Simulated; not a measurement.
GaN: the effect of functional

Crystal: GaN.

```
Ga N
1.0
     3.13702    0.00000    0.00000
    -1.56851    2.71674    0.00000
     0.00000    0.00000    5.09618
Ga N
2 2
Cartesian
  1.5685 0.9056 2.5481
  0.0000 1.8112 0.0000
  1.5685 0.9056 4.4592
  0.0000 1.8112 1.9111
```

The cell isn't the ideal one: volume scaled by 0.96.

Alike in all runs:

| Property | Result |
| --- | --- |
| Program | unnamed code |
| Task | single point |
| Potentials or basis | all-electron LAPW, scalar-relativistic |
| Cutoff | 407 eV (chosen from the basis error) |
| Basis error allowed | 0.002 eV/atom |
| k mesh | 10 × 10 × 5 |
| Occupations | fermi-dirac, width 0.05 eV |
| Spin | no spin polarisation |

| functional | gap on the mesh (eV) | pressure (GPa) | largest force (eV/Å) |
| --- | --- | --- | --- |
| LDA | ? | ? | ? |
| PBEsol | 2.20 | 9.6 | 0.14 |
| r2SCAN | 2.69 | 10.2 | 0.15 |

Problem. What does the run with functional LDA give?

Solution. gap on the mesh 2.26 eV; pressure 3.9 GPa; largest force 0.14 eV/Å.

Wall time of the runs with 4 atoms in the input: LDA single point, 21 s; PBEsol single point, 22 s; r2SCAN single point, 28 s. They ran on 2 threads of Arm Neoverse V2. Each time covers all that its run computed. The hosts were shared, so the times are rough. The program was a development build.
